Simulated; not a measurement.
# YAl$_{2}$, one cell by several methods

```xyz
6
Lattice="0.0000 3.9244 3.9244 3.9244 0.0000 3.9244 3.9244 3.9244 0.0000" Properties=species:S:1:pos:R:3 pbc="T T T"
Y     1.9622    1.9622    1.9622
Y     0.0000    0.0000    0.0000
Al    2.9433    4.9055    2.9433
Al    2.9433    2.9433    4.9055
Al    4.9055    2.9433    2.9433
Al    4.9055    4.9055    4.9055
```

Atom numbers follow the list: Y1, Y2, Al3, Al4, Al5, Al6.

Structure from Materials Project entry mp-2322 (possibly hypothetical), not relaxed further.

All numbers are computed: DFT, PBE, PAW with the program's default frozen-core files, scalar-relativistic; DFT, PBE, all-electron PAW with datasets made for the crystal, scalar-relativistic; DFT, PBE, all-electron LAPW, scalar-relativistic.

For PAW: a Γ-centred 8×8×8 k mesh, Fermi–Dirac smearing of 0.03 eV, cutoff 420 eV, no spin polarisation. The crystal-made all-electron datasets (AE datasets) take a cutoff of 220 eV at this cell. LAPW targets a basis error of 1 meV/atom. The runs share mesh, smearing and spin set-up. Plane-wave (PAW) pressures include the program's estimate of the Pulay term.

Stress and pressure are positive in compression.

No spin–orbit coupling: at heavy atoms the gradients can be off by tens of per cent for that reason.

In a metal, gradients converge slowly with the k mesh: the values move by tens of per cent from one mesh to another, at times in sign, so only the comparison on one mesh counts.

Levels count from the Fermi level.

```csv
quantity,PAW,AE datasets,LAPW
pressure (GPa),0.85,0.82,0.82
highest filled level at U (eV),-0.012,-0.012,-0.012
lowest empty level at U (eV),0.873,0.873,0.873
highest filled level at X (eV),-3.239,-3.241,-3.241
lowest empty level at X (eV),0.098,0.097,0.097
highest filled level at Γ (eV),-1.973,-1.975,-1.975
lowest empty level at Γ (eV),0.676,0.682,0.682
field gradient Vzz at Al3 (10²¹ V/m²),1.09,1.09,–
```

Timing: 3 timed runs behind this (inputs of 6 atoms) took 13 to 51 s of wall time each, on 2 threads (processor not recorded). Launch command: `dft run input.yaml --threads 2 --pin off --max-ram 6144MiB --backend cpu --events-out ev --progress --plain --runs-dir out`. The program was a development build.
